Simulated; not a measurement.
**LiTaO3: the band gap up the ladder of functionals**

An exercise on one series of results from a longer session: the logs are not shown, and one member is left open.

Code: an electronic-structure code. PAW datasets, plane waves. (Simulation; spin polarisation is off.)

## Starting point

The cell was relaxed beforehand with r2SCAN.

Space group R3c (No. 161), trigonal; a = 5.137 Å, c = 13.800 Å in the conventional setting, 10.51 Å³ an atom. Around Li lie 6 O at 2.04–2.28 Å; around Ta lie 6 O at 1.91–2.07 Å; around O lie 2 Ta at 1.91–2.07 Å and 2 Li at 2.04–2.28 Å.

Coordinates:

```cif
data_structure
_symmetry_space_group_name_H-M 'R3c:H'
_symmetry_Int_Tables_number 161
_cell_length_a 5.1365
_cell_length_b 5.1365
_cell_length_c 13.8003
_cell_angle_alpha 90.000
_cell_angle_beta 90.000
_cell_angle_gamma 120.000
_cell_volume 315.32
loop_
_atom_site_label
_atom_site_type_symbol
_atom_site_symmetry_multiplicity
_atom_site_Wyckoff_symbol
_atom_site_fract_x
_atom_site_fract_y
_atom_site_fract_z
_atom_site_occupancy
Li1 Li 6 a 0.66667 0.33333 0.05000 1
Ta1 Ta 6 a 0.66667 0.33333 0.33304 1
O1 O 18 b 0.37015 0.98967 0.26418 1
```

The first run:

input.yaml

```yaml
crystal:
  lattice:
    - [2.5682656782, 1.4827888807, 4.6000838814]
    - [-2.5682656782, 1.4827888807, 4.6000838814]
    - [0.0, -2.9655777614, 4.6000838814]
  atoms:
    - { symbol: Li, position: [0.2833369856, 0.2833369856, 0.2833369856] }
    - { symbol: Li, position: [0.7833369856, 0.7833369856, 0.7833369856] }
    - { symbol: Ta, position: [0.0002910406, 0.0002910406, 0.0002910406] }
    - { symbol: Ta, position: [0.5002910406, 0.5002910406, 0.5002910406] }
    - { symbol: O, position: [0.1163032855, 0.3656760157, 0.7254926726] }
    - { symbol: O, position: [0.7254926726, 0.1163032855, 0.3656760157] }
    - { symbol: O, position: [0.3656760157, 0.7254926726, 0.1163032855] }
    - { symbol: O, position: [0.2254926726, 0.8656760157, 0.6163032855] }
    - { symbol: O, position: [0.8656760157, 0.6163032855, 0.2254926726] }
    - { symbol: O, position: [0.6163032855, 0.2254926726, 0.8656760157] }
kpoints:
  mp_grid: { grid: [6, 6, 6] }
  band_path:
    path:
      - [[0.0, 0.0, 0.0], [-0.5, -0.5, -0.5], [-0.5, -0.2359351821447, -0.7640648178553]]
      - [[-0.2359351821447, 0.2359351821447, -0.5], [-5.378695544453e-18, 6.530029737696e-17, -0.5], [0.0, 0.0, 0.0], [-5.932928879932e-17, 0.3679675910723, -0.3679675910723]]
      - [[-0.3679675910723, 1.306005947539e-16, -0.6320324089277], [-0.5, 5.992160183251e-17, -0.5], [0.0, 0.0, 0.0]]
    npoints: 10
hamiltonian:
  xc: pbe
scf:
  occupations: { method: fermi_dirac, width: 0.02 }
  n_extra_bands: 6
output:
  forces: true
  stress: true
  eigenvalues: true
```

Started as:

```bash
$ dft run input.yaml --threads 2 --pin off --max-ram 29491MiB --backend cpu --events-out ev --progress --plain --runs-dir out
```

Steps of the session up to this table: Band structure with PBE; r2SCAN; HSE06 at the same geometry; PBE+SOC; Single point with PBE0.

One table of the session follows, with a row left open; its other results are not shown here.

| level | gap (eV) |
| --- | --- |
| PBE | ? |
| r2SCAN | 4.36 |
| HSE06 | 5.42 |
| PBE+SOC | 3.80 |
| PBE0 | 6.18 |

Estimate the missing values for PBE.

As computed: gap (eV): 3.92. In the column «gap (eV)» it lies between PBE+SOC (3.80) and r2SCAN (4.36).

Meshes: PBE 6×6×6, r2SCAN 6×6×6, HSE06 4×4×4, PBE+SOC 6×6×6, PBE0 4×4×4

The gap runs from 3.80 eV (PBE+SOC) to 6.18 eV (PBE0). PBE reaches 72 % of the HSE06 value, and r2SCAN 80 %. PBE0 lies 0.76 eV above HSE06, which differs from it by screening the long-range exchange.

To keep in mind: Warnings in the runs' records: stress scf threshold loose, stress exchange threshold loose.

Run times: 5 timed runs behind this (inputs of 10 atoms) took 16 s to 2.6 min of wall time each (median 80 s), on 2 threads of AMD EPYC 7R13 (Zen 3), plus one NVIDIA H100 GPU for 3 of the runs. Of these: PBE band structure, 16 s on 2 threads; r2SCAN single point, 21 s on 2 threads; PBE0 single point, 80 s on one NVIDIA H100 GPU, with 2 threads; HSE06 single point, 2.6 min on one NVIDIA H100 GPU, with 2 threads. This isn't a like-for-like benchmark. The hosts were shared with other jobs. The program was a development build.
